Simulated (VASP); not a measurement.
Here is a VASP 6.6.1 calculation.

The input INCAR:

```
SYSTEM = TiNi
ALGO = Normal
EDIFF = 1E-6
ENCUT = 520
GGA = PE
ISIF = 2
ISMEAR = -1
ISPIN = 2
LASPH = .True.
LCHARG = .False.
LDAU = .True.
LDAUJ = 0 0
LDAUL = 2 2
LDAUPRINT = 1
LDAUTYPE = 2
LDAUU = 4 6
LMAXMIX = 4
LORBIT = 11
LREAL = .False.
LWAVE = .False.
MAGMOM = 0.65 0
NBANDS = 22
NELM = 100
PREC = Accurate
SIGMA = 0.05
```

Contents of KPOINTS:

```
k-points
0
Gamma
  7 7 7
  0 0 0
```

File POSCAR:

```
TiNi
1.0
    2.9880661300      0.0000000000      0.0000000000
    0.0000000000      2.9880661300      0.0000000000
    0.0000000000      0.0000000000      2.9880661300
Ni Ti
1 1
Direct
    0.0000000000      0.0000000000      0.0000000000
    0.5000000000      0.5000000000      0.5000000000
```

Potentials or basis: VASP PAW PBE potentials, release 64 (Ni, Ti_sv).

The run is started by

```bash
$ cat potpaw_PBE.64/Ni/POTCAR potpaw_PBE.64/Ti_sv/POTCAR > POTCAR
$ mpirun -np 1 vasp_std > vasp.out
```

**Question.** What does it give for the pressure?

**Answer.** 10.0 GPa.

**Question.** Estimate the site moments.

**Answer.** Ni -0.02; Ti +0.22 μB.

**Question.** What does it give for the band gap on the k mesh?

**Answer.** None (metal or under the smearing width).

**Question.** What does it give for the net moment?

**Answer.** 0.24 μB per cell.

Eigenvalues of the final occupation matrices:
| site | spin | trace | eigenvalues |
| --- | --- | --- | --- |
| site 1 d | 1 | 4.28 | 0.85 0.85 0.85 0.86 0.86 |
| site 1 d | 2 | 4.31 | 0.86 0.86 0.86 0.86 0.86 |
| site 2 d | 1 | 0.90 | 0.14 0.14 0.21 0.21 0.21 |
| site 2 d | 2 | 0.69 | 0.07 0.07 0.18 0.18 0.18 |

Caveat: the U is typed as a test and isn't derived for this compound. The state reached can hang on the start; a lower one may exist.

Cost: the PBE+U single point behind this (2 atoms in its input) took 37 s of wall time on one MPI rank of Intel Xeon Platinum 8488C (Sapphire Rapids). The host was shared, so the time is rough.
